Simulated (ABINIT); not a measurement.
ZrSeS:

```
CELL_PARAMETERS angstrom
3.75002 0.00000 0.00000
-1.87501 3.24762 0.00000
0.00000 0.00000 6.23482
ATOMIC_POSITIONS crystal
Zr 0.00000 0.00000 0.01251
Se 0.66667 0.33333 0.75338
S 0.33333 0.66667 0.23411
```

The cell comes from a database or a generator and needn't be the stable form of this composition.

| Quantity | Value |
| --- | --- |
| Program | ABINIT 10.8.3 (patched build) |
| Task | single point |
| Functional | PBE |
| Potentials or basis | JTH PAW PBE v2.0 |
| Cutoff | 544 eV |
| k mesh | 8 × 8 × 5 |
| Occupations | fermi-dirac, width 0.05 eV |
| Spin | no spin polarisation |

On this cell: pressure 0.4 GPa; largest force 0.126 eV/Å; band gap on the k mesh 0.71 eV, indirect (least direct gap 1.27 eV).

The same run follows on a disturbed copy (atoms moved at random, drawn with an rms of 0.05 Å):

```
Zr Se S
1.0
     3.75002    0.00000    0.00000
    -1.87501    3.24762    0.00000
     0.00000    0.00000    6.23482
Zr Se S
1 1 1
Cartesian
  0.0021 -0.0685 0.0937
  1.8580 1.0911 4.7189
  0.0334 2.1536 1.4401
```

Task: What does the disturbed cell give?

Result: The energy moves by +6.5 meV/atom; pressure 1.5 GPa; largest force 0.427 eV/Å; band gap on the k mesh 0.73 eV, indirect (least direct gap 1.29 eV).

Forces in eV/Å, atoms in the order of the input:
```
Zr   0.092  0.226 -0.069
Se   0.135 -0.146 -0.284
S   -0.227 -0.080  0.353
```

Stress tensor (GPa, compression positive):
```
 1.01  0.41 -1.10
 0.41  0.93  0.26
-1.10  0.26  2.54
```

Caveats: an odd mesh through Γ misses points on the zone boundary, where band edges often lie; this functional lacks dispersion, which binds the layers, so the pressure and a relaxed spacing across them are unreliable (some runs).

Of two timed runs behind this (PBE single point; inputs of 3 atoms), the shorter needed 57 s of wall time and the longer 3.5 min, on one thread of Arm Neoverse V1. Launch command: `abinit run.abi > log 2>&1`. The hosts were shared with other jobs, which can slow a run.
